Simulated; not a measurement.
## Sn2Au at several levels of theory

One geometry, relaxed with PBE, and single points on it; plane waves with PAW potentials, scalar-relativistic unless the row names spin-orbit coupling. No spin polarisation. Meshes are on the primitive cell of 24 atoms. Gaps are the least over mesh and band path; pressure is positive in compression. Smearing is Gaussian, 0.10 eV.

```
Sn Au
1.0
     7.03683    0.00000    0.00000
     0.00000    7.17919    0.00000
     0.00000    0.00000   12.09688
Sn Au
16 8
Direct
  0.85281 0.24586 0.08790
  0.64719 0.75414 0.58790
  0.35281 0.25414 0.91210
  0.14719 0.74586 0.41210
  0.14719 0.75414 0.91210
  0.35281 0.24586 0.41210
  0.64719 0.74586 0.08790
  0.85281 0.25414 0.58790
  0.12780 0.52389 0.17335
  0.37220 0.47611 0.67335
  0.62780 0.97611 0.82665
  0.87220 0.02389 0.32665
  0.87220 0.47611 0.82665
  0.62780 0.52389 0.32665
  0.37220 0.02389 0.17335
  0.12780 0.97611 0.67335
  0.01226 0.88750 0.11812
  0.48774 0.11250 0.61812
  0.51226 0.61250 0.88188
  0.98774 0.38750 0.38188
  0.98774 0.11250 0.88188
  0.51226 0.88750 0.38188
  0.48774 0.38750 0.11812
  0.01226 0.61250 0.61812
```

| level | cutoff (eV) | k mesh | gap (eV) | pressure (GPa) | rough cost with bands (core-min) |
| --- | --- | --- | --- | --- | --- |
| PBE | 420 | 6×6×4 | 0 | 0.0 | 40 |

Problem. What do r2SCAN, LDA give on the same cell?

Solution.
| level | cutoff (eV) | k mesh | gap (eV) | pressure (GPa) | rough cost with bands (core-min) |
| --- | --- | --- | --- | --- | --- |
| r2SCAN | 500 | 6×6×4 | 0 | -2.4 | 60 |
| LDA | 420 | 6×6×4 | 0 | -5.7 | 40 |

Spin-orbit coupling is left out except in a row that names it, which matters for the bands of heavy elements.

Hardware used for the timed runs behind this: 4 threads of Intel Xeon at 2.7 GHz. The hosts were shared with other jobs. The program was a development build.
